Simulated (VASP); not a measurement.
# MnS: convergence, energy against the angle between moments

MnS, Fm-3m (no. 225), 4 atoms in the cell. LDA, constrained local moments; PAW potentials Mn_pv, S (LDA set). VASP 6.6.1.

Wanted: angle energies within 3 meV per cell; angles reached within 3 degrees.

I_CONSTRAINED_M: 1; U: none.

POSCAR:
```
MnS
1.0
    0.0000000000      2.6045000000      2.6045000000
    2.6045000000      0.0000000000      2.6045000000
    2.6045000000      5.2090000000     -2.6045000000
Mn S
2 2
Direct
    0.0000000000      0.0000000000      0.0000000000
    0.0000000000      0.5000000000      0.5000000000
    0.5000000000      0.7500000000      0.2500000000
    0.5000000000      0.2500000000      0.7500000000
```

The series start from Symmetry (ISYM): -1; Penalty weight LAMBDA: 10; Density mixing: linear for magnets; Cutoff (eV): 430; k-point spacing (1/Å): 0.45. Each series keeps the choices made before it, and each single choice may use up half of a tolerance. Times cover all steps of a run.

## Symmetry (ISYM)

| Symmetry (ISYM) | Angle energies, largest deviation (meV per cell) | Angles reached, largest deviation (degrees) |
|---|---|---|
| -1 | 0.0 | 0.0 |
| 2 | 0.0 | 0.0 |

Chosen: -1.

## Penalty weight LAMBDA

| Penalty weight LAMBDA | Angle energies, largest deviation (meV per cell) | Angles reached, largest deviation (degrees) |
|---|---|---|
| 1 | 0.8 | 0.6 |
| 3 | 0.3 | 0.2 |
| 10 | 0.1 | 0.1 |
| 20 | 0.0 | 0.1 |
| 50 (reference) | 0.0 | 0.0 |

Chosen: 1, the loosest value from which every tighter one stays within half of the tolerance.

## Density mixing

| Density mixing | Angle energies, largest deviation (meV per cell) | Angles reached, largest deviation (degrees) |
|---|---|---|
| linear for magnets | 0.0 | 0.0 |
| default | 0.0 | 0.0 |
| AMIX 0.2, AMIX_MAG 0.8 | 0.0 | 0.0 |

Chosen: linear for magnets.

## Cutoff (eV)

| Cutoff (eV) | Angle energies, largest deviation (meV per cell) | Angles reached, largest deviation (degrees) | Time (s) |
|---|---|---|---|
| 300 | 0.5 | 0.0 | 692 |
| 360 | 0.3 | 0.0 | 854 |
| 430 | 0.1 | 0.0 | 851 |
| 520 | 0.0 | 0.0 | 1216 |
| 600 (reference) | 0.0 | 0.0 | 1470 |

Chosen: 300.

Also changed on the way: LAMBDA: from 10 to 1.

## All choices together

| Input | Angle energies, largest deviation (meV per cell) | Angles reached, largest deviation (degrees) | Time (s) |
|---|---|---|---|
| starting moments alone, no constraint (naive) | 111.5 | 90.2 | 974 |
| chosen settings | 0.3 | 0.6 | 692 |
| reference settings throughout | 0.0 | 0.0 | 1997 |

The chosen settings stay within the tolerance of the reference run, but the reference itself isn't shown to be converged in: k-point spacing (1/Å).

The naive input against the chosen one: ENCUT 430 instead of 300; LAMBDA 0 instead of 1.

Values of the reference run: Angle energies: 0, -76.47 meV per cell, penalty taken off, against the first angle; Angles reached: 0, 89.6 degrees.

## The input

INCAR.step1:
```
PREC = Accurate ; ENCUT = 300
EDIFF = 1E-4 ; NELM = 200
ALGO = All ; ISMEAR = 0
SIGMA = 0.05 ; LREAL = F
LASPH = T ; LMAXMIX = 4
LORBIT = 11 ; LWAVE = T
LCHARG = T ; GGA = CA
VOSKOWN = 1 ; LNONCOLLINEAR = T
ISYM = -1 ; GGA_COMPAT = F
I_CONSTRAINED_M = 1 ; RWIGS = 1.48 1.12
NBANDS = 56 ; AMIX = 0.2
BMIX = 1E-4 ; AMIX_MAG = 0.8
BMIX_MAG = 1E-4 ; MAGMOM = 5 0 0 5 0 0 0 0 0 0 0 0
M_CONSTR = 5 0 0 5 0 0 0 0 0 0 0 0 ; LAMBDA = 1.0
```

INCAR.step2, as INCAR.step1 but for:
```
- EDIFF = 1E-4
- LWAVE = T
- LCHARG = T
- LAMBDA = 1.0
+ EDIFF = 1E-6
+ LWAVE = F
+ LCHARG = F
+ LAMBDA = 1
+ ISTART = 1
+ ICHARG = 1
```

INCAR.step3:
```
PREC = Accurate ; ENCUT = 300
EDIFF = 1E-4 ; NELM = 200
ALGO = All ; ISMEAR = 0
SIGMA = 0.05 ; LREAL = F
LASPH = T ; LMAXMIX = 4
LORBIT = 11 ; LWAVE = T
LCHARG = T ; GGA = CA
VOSKOWN = 1 ; LNONCOLLINEAR = T
ISYM = -1 ; GGA_COMPAT = F
I_CONSTRAINED_M = 1 ; RWIGS = 1.48 1.12
NBANDS = 56 ; AMIX = 0.2
BMIX = 1E-4 ; AMIX_MAG = 0.8
BMIX_MAG = 1E-4 ; MAGMOM = 3.5355 3.5355 0 3.5355 -3.5355 0 0 0 0 0 0 0
M_CONSTR = 3.5355 3.5355 0 3.5355 -3.5355 0 0 0 0 0 0 0 ; LAMBDA = 1.0
```

INCAR.step4, as INCAR.step3 but for:
```
- EDIFF = 1E-4
- LWAVE = T
- LCHARG = T
- LAMBDA = 1.0
+ EDIFF = 1E-6
+ LWAVE = F
+ LCHARG = F
+ LAMBDA = 1
+ ISTART = 1
+ ICHARG = 1
```

KPOINTS:
```
Automatic mesh
0
Gamma
  5 5 3
  0 0 0
```

Commands (each step's output is kept before the next begins):
```
cat potpaw_LDA.64/Mn_pv/POTCAR potpaw_LDA.64/S/POTCAR > POTCAR
cp INCAR.step1 INCAR
mpirun -np 4 vasp_ncl > vasp.out
cp INCAR.step2 INCAR
mpirun -np 4 vasp_ncl > vasp.out
rm WAVECAR CHGCAR CHG
cp INCAR.step3 INCAR
mpirun -np 4 vasp_ncl > vasp.out
cp INCAR.step4 INCAR
mpirun -np 4 vasp_ncl > vasp.out
```

The chosen input took VASP 6.6.1 692 s on 4 cores (AMD EPYC 7R43 (Zen 3)), a shared host.
